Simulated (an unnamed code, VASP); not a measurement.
This is a calculation of Nb for VASP 6.6.1.

The input INCAR:

```
SYSTEM = Nb
  ALGO = Normal
  EDIFF = 1E-6
  EDIFFG = -0.01
  ENCUT = 600
  GGA = RP
  IBRION = 2
  ISIF = 3
  ISMEAR = -1
  IVDW = 12
  LASPH = .True.
  LCHARG = .False.
  LREAL = .False.
  LWAVE = .False.
  NELM = 100
  NSW = 60
  PREC = Accurate
  SIGMA = 0.05
```

File KPOINTS:

```
k-points
0
Gamma
  11 11 11
  0 0 0
```

The input POSCAR:

```
Nb
1.0
    0.0000000000      2.1150000000      2.1150000000
    2.1150000000      0.0000000000      2.1150000000
    2.1150000000      2.1150000000      0.0000000000
Nb
1
Direct
    0.0000000000      0.0000000000      0.0000000000
```

Potentials or basis: VASP PAW PBE potentials, release 64 (Nb_sv).

Launch:

```console
$ cat potpaw_PBE.64/Nb_sv/POTCAR > POTCAR
$ mpirun -np 1 vasp_std > vasp.out
```

Question: Translate it to the unnamed code. Potentials there: unnamed-code PAW.

Answer: As run (the cutoff follows the program's own potentials):

Contents of input.yaml:

```yaml
crystal:
  lattice:
    - [0.0, 2.115, 2.115]
    - [2.115, 0.0, 2.115]
    - [2.115, 2.115, 0.0]
  atoms:
    - { symbol: Nb, position: [0.0, 0.0, 0.0] }
hamiltonian:
  xc: rpbe
  pseudopotentials: { kind: paw }
  dispersion: d3bj
kpoints:
  mp_grid: { grid: [11, 11, 11] }
scf:
  occupations: { method: fermi_dirac, width: 0.05 }
output:
  forces: true
  stress: true
  eigenvalues: true
relax:
  f_tol: 0.01
  max_steps: 40
  cell: { stress_tol: 0.05 }
```

Potentials or basis: unnamed-code PAW.

The run is started by

```sh
$ dft run input.yaml --threads 2 --pin off --max-ram 5632MiB --backend cpu --events-out ev --progress --plain --runs-dir out
```

Both were run:

|  | VASP | unnamed code | unnamed code less VASP |
| --- | --- | --- | --- |
| gap on the k mesh at the Fermi level, each at its own relaxed structure (eV) | none | none | - |
| relaxed volume (Å³/atom) | 14.88 | 14.91 | +0.031 |
| relaxed cell length with the largest relative difference (Å) | 2.761 | 2.763 | +0.0019 |
| energy change over the relaxation (meV/atom) | -632 | -621 | +10.5 |

A gap of «none» marks a metal or a gap that the smearing closes.

Caveats: the volume moved by over 15 %; the volume moved by -21 % from the deposited cell, more than functionals usually miss; pairwise dispersion overbinds metals, which lowers pressure and volume; the PAW data sets were made with another functional, which shifts forces and pressure a little (VASP); the plane-wave basis is chosen anew once the cell has moved, so the energies of steps on either side of that aren't comparable (unnamed code); the PAW data sets come from PBE, with cores solved anew for the run's functional, which leaves a small shift of forces and pressure (unnamed code).

Time and hardware:

- unnamed code: 3.3 s of wall time on 2 threads of an Arm Neoverse V1, started by `dft run input.yaml --threads 2 --pin off --max-ram 5632MiB --backend cpu --events-out ev --progress --plain --runs-dir out`.

Each run was timed once on a shared host, so it is rough. The unnamed code's time covers its whole relaxation, of 6 steps. The unnamed code was a development build. These times show the scale of the cost.
